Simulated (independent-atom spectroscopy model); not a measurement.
# Data sheet for Na₃ClO from an independent-atom model

Density 2.201 g/cm³ (from a cell in the Crystallography Open Database); formula mass 120 g/mol; mass fractions Na 57.3 %, Cl 29.4 %, O 13.3 %.

**Neutron scattering length density.** Calculated from tabulated bound coherent scattering lengths (real part) and cross sections, with absorption scaled as 1/v; nuclear scattering only.

Wavelength 10 Å.

- Scattering length density: 2.89 × 10⁻⁶ Å⁻²
- Critical q: 0.0121 Å⁻¹
- Absorption coefficient: 2.15 cm⁻¹
- Incoherent coefficient: 0.112 cm⁻¹
- N × coherent cross section (no crystal structure): 0.228 cm⁻¹
- 1/e length, absorption and incoherent: 4.43 mm
- X-ray scattering length density at Cu Kα (rₑNΣf₁, Henke): 18.2 × 10⁻⁶ Å⁻²

**Ion backscattering.** Simulated ion backscattering from a thin film (Rutherford cross sections with L'Ecuyer screening, mean atomic weights, no energy loss or resonances); ideal resolution, and atoms about as light as the ion give no peak.

Conditions: 1 MeV ⁴He ions, scattering angle 170°.

| energy (keV) | assignment | relative intensity | kinematic factor | cross section (b/sr) |
| --- | --- | --- | --- | --- |
| 362 | O | 16.5 | 0.3625 | 0.296 |
| 497 | Na | 100.0 | 0.4974 | 0.598 |
| 638 | Cl | 82.3 | 0.6375 | 1.48 |
